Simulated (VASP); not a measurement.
A run of VASP 6.6.1:

The input INCAR:

```
  PREC = Accurate
  ENCUT = 520
  EDIFF = 1E-8
  ISMEAR = -1
  SIGMA = 0.05
  LREAL = False
  LASPH = True
  NELM = 100
  ALGO = Normal
  ISIF = 2
  LWAVE = False
  LCHARG = False
  LEFG = True
  NBANDS = 12
```

The input KPOINTS:

```
regular mesh
0
Gamma
  15 15 15
```

POSCAR

```
NiH
1.0
    0.0000000000      1.8508482313      1.8508482313
    1.8508482313      0.0000000000      1.8508482313
    1.8508482313      1.8508482313      0.0000000000
Ni H
1 1
Direct
    0.0000000000      0.0000000000      0.0000000000
    0.5000000000      0.5000000000      0.5000000000
```

Potentials or basis: VASP PAW LDA potentials, release 64 (Ni, H).

Launch:

```sh
$ cat potpaw_LDA.64/Ni/POTCAR potpaw_LDA.64/H/POTCAR > POTCAR
$ mpirun -np 1 vasp_std > vasp.out
```

Hardware: 1 thread of Intel(R) Xeon(R) Platinum 8259CL CPU @ 2.50GHz (Skylake/Cascade Lake), with other jobs on the host.

Q: How long does it take, and how much memory?

A: Run time: 24 s on 1 thread of Intel(R) Xeon(R) Platinum 8259CL CPU @ 2.50GHz (Skylake/Cascade Lake), with other jobs on the host, peak memory 0.13 GiB. Counts: scf iterations 13, k points 120.
